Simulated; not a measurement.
LaTe (Fm-3m): from strained cells to moduli

```xyz
2
Lattice="0.0000 3.2485 3.2485 3.2485 0.0000 3.2485 3.2485 3.2485 0.0000" Properties=species:S:1:pos:R:3 pbc="T T T"
La    0.0000    0.0000    0.0000
Te    3.2485    3.2485    3.2485
```

Conventional cell: a = 6.497 Å, b = 6.497 Å, c = 6.497 Å, α = 90.00°, β = 90.00°, γ = 90.00°. La (atom 1) is surrounded by 6 Te at 3.25 Å. Te (atom 2) has 6 La at 3.25 Å as nearest neighbours.

Level of theory, where no other is named: r²SCAN, all-electron LAPW, scalar-relativistic. k mesh 14×14×14, strains of ±0.003, Fermi-Dirac smearing of 0.100 eV, basis error target 1 meV/atom. The cell was relaxed by PAW under this functional.

The cell is cubic and carries a residual pressure of 0.02 GPa at this level. Each strain component that symmetry leaves independent is applied at ±0.003, the ions relax wherever a strain frees them, and the stress (tension positive, GPa) is read. Shears are engineering strains, γ = 2ε.

| strain | size | σxx | σyy | σzz | σyz | σxz | σxy |
| --- | --- | --- | --- | --- | --- | --- | --- |
| xx | -0.003 | -0.4655 | -0.0665 | -0.0665 | 0.0000 | 0.0000 | 0.0000 |
| xx | +0.003 | 0.4000 | 0.0177 | 0.0177 | 0.0000 | 0.0000 | 0.0000 |
| yz | -0.003 | -0.0242 | -0.0244 | -0.0244 | -0.0305 | 0.0000 | 0.0000 |
| yz | +0.003 | -0.0242 | -0.0244 | -0.0244 | 0.0305 | 0.0000 | 0.0000 |

A central difference gives one constant, for example C11 ≈ (0.4000 − (-0.4655))/(0.006) = 144.2 GPa; the program then imposes the crystal's symmetry on the whole matrix.

Q: What are the independent elastic constants?

A: C11 = 144.2, C12 = 14.0, C44 = 10.2 GPa.

Q: Do they meet the Born conditions?

A: C11 − C12 = 130.2, C11 + 2C12 = 172.3 and C44 = 10.2 GPa must all be positive, so the crystal is elastically stable; that says nothing yet of its phonons.

Q: What moduli does a random aggregate of grains have?

A: B = (C11 + 2C12)/3 = 57.4 GPa. G_V = (C11 − C12 + 3C44)/5 = 32.2 and G_R = 5(C11 − C12)C44/(4C44 + 3(C11 − C12)) = 15.4, so G_H = 23.8 GPa. Then E = 9BG/(3B + G) = 62.6 GPa, ν = (3B − 2G)/(6B + 2G) = 0.318 and B/G = 2.42, on the ductile side of Pugh's 1.75 (a rule of thumb).

Q: With the density of 6.455 g/cm³, how fast does sound travel, and what Debye temperature follows?

A: 

```
direction  slow (m/s)  middle (m/s)  fast (m/s)
    [100]        1256          1256        4727
    [110]        1256          3176        3720
    [111]        2693          2693        3317
```

The mean of v⁻³ over directions and branches gives v_m = 1939 m/s and θ_D = (ħ/k_B) v_m (6π²n)^(1/3) = 178 K, n being atoms per volume. Young's modulus spans 29 to 142 GPa over directions, and the universal anisotropy index is 5.46.

Q: How far do the constants move if PAW replaces LAPW in the same cell?

A: 

```json
{"constant": "C11", "LAPW (GPa)": "144.2", "PAW (GPa)": "143.9", "difference": "-0.3"}
{"constant": "C12", "LAPW (GPa)": "14.0", "PAW (GPa)": "14.0", "difference": "0.0"}
{"constant": "C44", "LAPW (GPa)": "10.2", "PAW (GPa)": "10.2", "difference": "0.0"}
```

Q: How do the constants change if the ions are clamped to the homogeneous strain?

A: None moves by more than 0.3 GPa: by symmetry a homogeneous strain puts no force on these sites.

Q: What happens at 10 GPa (cell relaxed there)?

A: The volume falls to 0.8778 of its value, and C11 = 251.4, C12 = 22.5, C44 = 5.9 GPa (slopes of the stress), in this structure whether or not another phase takes over.

Keep in mind: responses of metals move with mesh and smearing; the softest shear constant rests on one k mesh, and a soft shear can herald a distortion on cooling; the frozen-core PAW files of the compared runs were fitted under PBE, their cores solved anew for this functional.

Time and hardware: 4 timed runs behind this (r2SCAN elastic-constant; inputs of 2 atoms) took 9.7 to 16 min of wall time each, on one thread of Arm Neoverse N1. Launch command: `dft run input.yaml --threads 1 --pin off --max-ram 2560MiB --backend cpu --events-out ev --progress --plain --runs-dir out`. The hosts were shared, so the times are rough. The program was a development build.
